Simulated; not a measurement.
ScIn (P4/mmm); spiral at q = 0.

```yaml
crystal:
  lattice:
    - [3.19494, 0.00000, 0.00000]
    - [0.00000, 3.19494, 0.00000]
    - [0.00000, 0.00000, 4.37974]
  atoms:
    - { symbol: Sc, position: [0.00000, 0.00000, 0.00000] }
    - { symbol: In, position: [0.50000, 0.50000, 0.50000] }
```

Geometry: a structure from the Materials Project; nothing is relaxed.

Functional, mesh and filling: PBE, 12×12×7 k mesh, Fermi–Dirac smearing of 0.05 eV. LAPW is all-electron LAPW. Site moments are integrated in spheres about the atoms. Start moments (μB): Sc1 0.3.

Iteration by iteration:

| iteration | Harris–Foulkes energy less the last (meV) | density residual (eV) | ∫|m| (μB) |
| --- | --- | --- | --- |
| 1 | -124.573 | 1.2e-01 | 0.1838 |
| 2 | -17.357 | 6.4e-02 | 0.1945 |
| 3 | 6.979 | 2.9e-02 | 0.2081 |
| 4 | 9.827 | 8.2e-03 | 0.2227 |
| 5 | 8.929 | 2.6e-03 | 0.2378 |
| 6 | 5.365 | 1.7e-04 | 0.2877 |
| 7 | 2.398 | 1.4e-04 | 0.3325 |
| 8 | 0.808 | 5.2e-05 | 0.3597 |
| 9 | 0.253 | 7.2e-05 | 0.3782 |
| 10 | 0.052 | 5.5e-05 | 0.3883 |
| 11 | 0.045 | 2.1e-05 | 0.3893 |
| 12 | 0.007 | 1.6e-05 | 0.3934 |
| 13 | 0.000 | 1.2e-07 | 0.3971 |
| 14 | 0.000 | 1.2e-07 | 0.3970 |
| 15 | 0.000 | 5.9e-08 | 0.3969 |

Site moments (μB): Sc1 0.32, In2 0.00. Cell moment 0.38 μB in the turning frame.

The runs typed with the search for lower states off end where their start leads. The magnetic state is the one that this cell and start allow. It needn't be the compound's measured order, which may need a larger cell or be absent.

Run time: the run behind this (2 atoms in its input) needed 2.1 min of wall time on 2 threads of Arm Neoverse V2, with a peak memory of 0.82 GiB. Launch command: `dft run input.yaml --threads 2 --pin off --max-ram 5120MiB --backend cpu --events-out ev --progress --plain --runs-dir out`. The host was shared, so the time is rough. The program was a development build.
